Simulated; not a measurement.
Runs of the program on AsP. The structure is trigonal, space group R3m (No. 160). The conventional cell has a = 3.685 Å, b = 3.685 Å, c = 9.979 Å, α = 90.00°, β = 90.00°, γ = 120.00°. As (site symmetry 3m) has 3 P at 2.45 Å as nearest neighbours. P (site symmetry 3m) is surrounded by 3 As at 2.45 Å. The cell comes from a database or a generator and needn't be the stable form of this composition.

```tsv
task	level	cell	k mesh	cutoff (eV)	smearing	screening (1/Å)	share of exact exchange	gap on the mesh (eV)	pressure (GPa)	largest force (eV/Å)
single point	PBEsol	as given	9 × 9 × 9	420	gaussian 0.02 eV	-	-	none	-3.8	0.03
atomic charges	r2SCAN+D3(BJ)	as given	9 × 9 × 9	500	tetrahedron	-	-	none	-3.5	(b)
single point	HSE06 form with a typed share of exact exchange	as given	5 × 5 × 5	420	fermi-dirac 0.05 eV	0.6	0.25	(a)	-	0.39
single point	HSE06 form with a typed share of exact exchange	as given	5 × 5 × 5	420	fermi-dirac 0.05 eV	0.4	0.25	0.38	-	0.45
relaxation of the atoms	B3LYP+D4	atoms relaxed from: atoms moved at random, drawn with an rms of 0.15 Å	5 × 5 × 5	420	fermi-dirac 0.05 eV	-	-	(c)	-	-
```

Alike in all rows: potentials or basis built-in PAW; no spin polarisation.

Estimate the missing entries.

(a) 0.35; (b) 0.27; (c) 0.78.

Caveats: the PAW data sets come from PBE, with cores solved anew for the run's functional, which leaves a small shift of forces and pressure; odd divisions of the mesh miss points on the zone boundary, where band edges often lie, so the gap on the mesh can be too wide (some runs); pairwise dispersion overbinds metals, which lowers pressure and volume (some runs); the potentials were made for another functional, which shifts forces and pressure (some runs).

A k mesh can miss the band edges, and the runs leave out spin-orbit coupling on As.

A gap of «none» marks a metal or a gap under the smearing width.

Not every run made on this cell is shown here.

Run times: 5 timed runs behind this (inputs of 2 atoms) needed 2.8 s to 5.1 min of wall time each (median 24 s), on 1 to 2 threads of various Intel Xeon processors. Of these: PBEsol single point, 2.8 s on one thread; B3LYP+D4 relaxation, 5.1 min on 2 threads. Launch command of the longest: `dft run input.yaml --threads 2 --pin off --max-ram 5632MiB --backend cpu --events-out ev --progress --plain --runs-dir out`. This isn't a like-for-like benchmark. The hosts were shared, and the program was a development build.
